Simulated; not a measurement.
The system is Fe.

```
Fe
1.0
    -1.44300    1.44300    1.44300
     1.44300   -1.44300    1.44300
     1.44300    1.44300   -1.44300
Fe
1
Direct
  0.00000 0.00000 0.00000
```

Base run:

- Program: an electronic-structure code
- Functional: PBEsol
- Potentials or basis: all-electron LAPW, inner shells corrected to Dirac's equation
- Cutoff: 303 eV
- Density cutoff: 1211 eV
- Basis error allowed: 0.001 eV/atom
- k mesh: 13 × 13 × 13
- Occupations: fermi-dirac, width 0.05 eV
- Spin: collinear spin, ferromagnetic start
- Starting moments: [3.0] μB

Its results: pressure -18.1 GPa; net moment 2.25 μB per cell; site moments Fe +2.31 μB.

After a change of settings the same cell gave: pressure -14.3 GPa; net moment 2.29 μB per cell; site moments Fe +2.35 μB. Which change was it?
A. potentials or basis from all-electron LAPW, inner shells corrected to Dirac's equation to all-electron PAW datasets made for the crystal
B. functional from PBEsol to BLYP; potentials or basis from all-electron LAPW, inner shells corrected to Dirac's equation to all-electron LAPW, scalar-relativistic
C. functional from PBEsol to r2SCAN; potentials or basis from all-electron LAPW, inner shells corrected to Dirac's equation to all-electron LAPW, scalar-relativistic
D. potentials or basis from all-electron LAPW, inner shells corrected to Dirac's equation to all-electron LAPW, non-relativistic

D.

Not every run made on this cell is shown here.

Cost: 8 timed runs behind this needed 3.5 to 15 s of wall time each (median 8.2 s), on 2 threads of various AMD EPYC and Arm Neoverse processors. Of these: PBEsol band structure (3 runs), 6 to 7.3 s each; BLYP band structure, 9.1 s; PBE band structure, 11 s; r2SCAN band structure, 15 s. Each time covers all that its run computed. The hosts were shared, so the times are rough. The program was a development build.
